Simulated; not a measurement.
**SiO2: which input changes reach the field gradients?**

Cell: an entry of the Crystallography Open Database (COD; perhaps a calculated or model structure) whose atoms were relaxed with PBE, the cell held.

```yaml
crystal:
  lattice:
    - [7.09000, 0.00000, 0.00000]
    - [0.00000, 7.22000, 0.00000]
    - [0.00000, 0.00000, 7.30000]
  atoms:
    - { symbol: Si, position: [0.50014, 0.49964, 0.46047] }
    - { symbol: Si, position: [0.99986, 0.50036, 0.96047] }
    - { symbol: Si, position: [0.49986, 0.99964, 0.03953] }
    - { symbol: Si, position: [0.00014, 0.00036, 0.53953] }
    - { symbol: Si, position: [0.70823, 0.75035, 0.74955] }
    - { symbol: Si, position: [0.79177, 0.24965, 0.24955] }
    - { symbol: Si, position: [0.29177, 0.25035, 0.75045] }
    - { symbol: Si, position: [0.20823, 0.74965, 0.25045] }
    - { symbol: O, position: [0.57682, 0.67010, 0.58529] }
    - { symbol: O, position: [0.92318, 0.32990, 0.08529] }
    - { symbol: O, position: [0.42318, 0.17010, 0.91471] }
    - { symbol: O, position: [0.07682, 0.82990, 0.41471] }
    - { symbol: O, position: [0.16572, 0.08022, 0.67152] }
    - { symbol: O, position: [0.33428, 0.91978, 0.17152] }
    - { symbol: O, position: [0.83428, 0.58022, 0.82848] }
    - { symbol: O, position: [0.66572, 0.41978, 0.32848] }
    - { symbol: O, position: [0.07563, 0.66999, 0.08678] }
    - { symbol: O, position: [0.42437, 0.33001, 0.58678] }
    - { symbol: O, position: [0.92437, 0.16999, 0.41322] }
    - { symbol: O, position: [0.57563, 0.83001, 0.91322] }
    - { symbol: O, position: [0.66630, 0.07890, 0.17097] }
    - { symbol: O, position: [0.83370, 0.92110, 0.67097] }
    - { symbol: O, position: [0.33370, 0.57890, 0.32903] }
    - { symbol: O, position: [0.16630, 0.42110, 0.82903] }
```

Atom numbers follow the list; atoms alike are taken as one site, whose name carries the number of the first.

Reference run. Method: Kohn–Sham DFT, PBE, plane waves and PAW, scalar-relativistic, 420 eV cutoff, Γ-centred 3×3×3 k-points, Fermi–Dirac smearing 0.02 eV.

It gives V_zz (10²¹ V/m²) O9 10.05 (η 0.09), Si1 0.54 (η 0.17), among others. Each of these runs changes the input as listed (caps on SCF iterations aside):

A. hamiltonian.pseudopotentials: {kind: paw} → {kind: paw, source: jth}
B. kpoints.mp_grid.grid: [3, 3, 3] → [1, 1, 1]; scf.lower_state_search: not typed → standard; hamiltonian.pseudopotentials: {kind: paw} → {kind: nc}

(1) How does each run end, and how far do the gradients move?

## Answers

(1) 

```csv
run,O9 V_zz (η),Si1 V_zz (η),"largest change of a gradient tensor, all atoms",note
A,9.77 (0.10),0.59 (0.20),0.28,converged; another set of PAW files; cutoff taken 1380 eV
B,–,–,–,refused: output.efg without hamiltonian.pseudopotentials.kind: paw|paw_fr|all_electron or hamiltonian.pseudopotentials.kind: all_electron — the all-electron EFG reconstruction …
```

Run A moves a gradient tensor by up to 0.28, on O13 (V_zz from 10.05 to 9.77); against its own size the tensor moves most on Si5 among sites above 0.3 (by 0.05, V_zz from 0.39 to -0.42).

On the reference run: The database positions were far from equilibrium, so the relaxed structure may not be the compound's real one.
